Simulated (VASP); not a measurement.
Crystal: BeF2.

```
Be F
1.0
     4.72825    0.00000    0.00000
    -2.36412    4.09478    0.00000
     0.00000    0.00000    5.18923
Be F
3 6
Direct
  0.46657 0.00000 0.33333
  0.00000 0.46657 0.66667
  0.53343 0.53343 0.00000
  0.41388 0.27282 0.21799
  0.72718 0.14106 0.55133
  0.85894 0.58612 0.88466
  0.27282 0.41388 0.78201
  0.14106 0.72718 0.44867
  0.58612 0.85894 0.11534
```

Base run:

```yaml
Program: VASP 6.6.1
Functional: PBEsol
Potentials_or_basis: VASP PAW PBE potentials, release 64 (Be, F)
Cutoff: 520 eV
k_mesh: 6 × 6 × 4
Occupations: gaussian, width 0.5 eV
Spin: no spin polarisation
```

Its results: band gap on the k mesh 8.40 eV, indirect (least direct gap 8.54 eV); pressure 0.2 GPa; largest force 0.004 eV/Å.

Q: The run is repeated on the same cell with these changes: potentials or basis from VASP PAW PBE potentials, release 64 (Be, F) to VASP PAW PBE potentials, release 64 (Be, F_h); cutoff from 520 eV to 900 eV; occupations from gaussian, width 0.5 eV to gaussian, width 0.02 eV. What comes out?

A: Band gap on the k mesh 8.41 eV, indirect (least direct gap 8.55 eV); pressure -0.7 GPa; largest force 0.014 eV/Å.

Caveats: the PAW data sets were made with another functional, which shifts forces and pressure a little; the cutoff is under 1.25 times the usual one of these potentials, so pressure, stress and relaxed cells hold a basis-set (Pulay) error (some runs).

A k mesh can miss the band edges.

Cost: of two timed runs behind this (PBEsol single point; inputs of 9 atoms), the shorter needed 62 s of wall time and the longer 2.9 min, on one MPI rank of Intel Xeon 6975P-C (Granite Rapids). Launch command: `mpirun -np 1 vasp_std > vasp.out`. The hosts were shared with other jobs, which can slow a run.
